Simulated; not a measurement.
Sr₃Mg: moving Sr off its site

Sr₃Mg, Pm-3m, a = 5.654 Å. The structure is a Materials Project entry; whether it is the stable form wasn't checked. The program: PBE, PAW, 420 eV, Γ-centred 8×8×8 mesh on 4 atoms, Gaussian smearing 0.15 eV; no spin polarisation.

```
CELL_PARAMETERS angstrom
5.65430 0.00000 0.00000
0.00000 5.65430 0.00000
0.00000 0.00000 5.65430
ATOMIC_POSITIONS crystal
Sr 0.50000 0.50000 0.00000
Sr 0.50000 0.00000 0.50000
Sr 0.00000 0.50000 0.50000
Mg 0.00000 0.00000 0.00000
```

Atom 1 (Sr) moves by x along the unit vector (0.000, 0.000, 1.000), with its periodic images; all else is held. y is the free energy of the cell over the start, F the force along the path summed over the moved atoms. Symmetry makes y even in x.

```
  x (Å) y (meV) F (eV/Å)
-0.1000        ?         ?
-0.0333     1.81      0.11
 0.0000     0.00      0.00
 0.0500     4.07     -0.16
 0.0667     7.25     -0.22
 0.0833    11.30     -0.27
```

Q: Fit y = c2 x² + c4 x⁴ to the energies of the other rows, give the force constant, and predict energy and force of the missing row.

A: Least squares on the rows shown. y = 1630.1 x² − 215.53 x⁴. The force constant is 2 c2 = 3.26 eV/Å² (for all images moving together, not for a lone atom). The force −dy/dx at the missing row is 0.33 eV/Å (computed 0.33). At x = -0.1000 the fit asked for gives 16.28 meV. The run gave 16.28 meV, the same to the digits shown. The form still works here, 20 % of the fitted range beyond its end.

Cost: 6 runs of about 2.5 core-minutes in all, on Arm Neoverse V1 (shared hosts).